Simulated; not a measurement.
GeSe: the effect of functional

The system is GeSe.

```
Se Ge
1.0
     0.00000    2.80845    2.80845
     2.80845    0.00000    2.80845
     2.80845    2.80845    0.00000
Se Ge
1 1
Direct
  0.50000 0.50000 0.50000
  0.00000 0.00000 0.00000
```

Measurements of this composition are mostly on another form, of space group No. 62.

Alike in all runs:

| Quantity | Value |
| --- | --- |
| Program | unnamed code |
| Task | single point |
| Potentials or basis | all-electron PAW datasets made for the crystal |
| k mesh | 6 × 6 × 6 |
| Occupations | fermi-dirac, width 0.05 eV |
| Spin | no spin polarisation |

```tsv
functional	cutoff	gap on the mesh (eV)	pressure (GPa)
PBE	180 eV (chosen from the basis error)	0.14	1.3
HSE06	290 eV (chosen from the basis error)	?	?
PBE0	290 eV (chosen from the basis error)	0.68	0.4
```

Q: What does the run with functional HSE06 give?

A: gap on the mesh 0.14 eV; pressure 0.1 GPa.

Caveats: the program warned that the printed levels may be off, so bands, gaps and densities of states are rough (some runs).

A k mesh can miss the band edges.

The runs don't all hold the same shells in valence.

Wall-clock times with 2 atoms in the input: PBE single point, 4.6 s; HSE06 single point, 2.5 min; PBE0 single point, 2.7 min. They ran on one thread of AMD EPYC 7R43 (Zen 3). Each time covers all that its run computed. The hosts were shared with other jobs. The program was a development build.
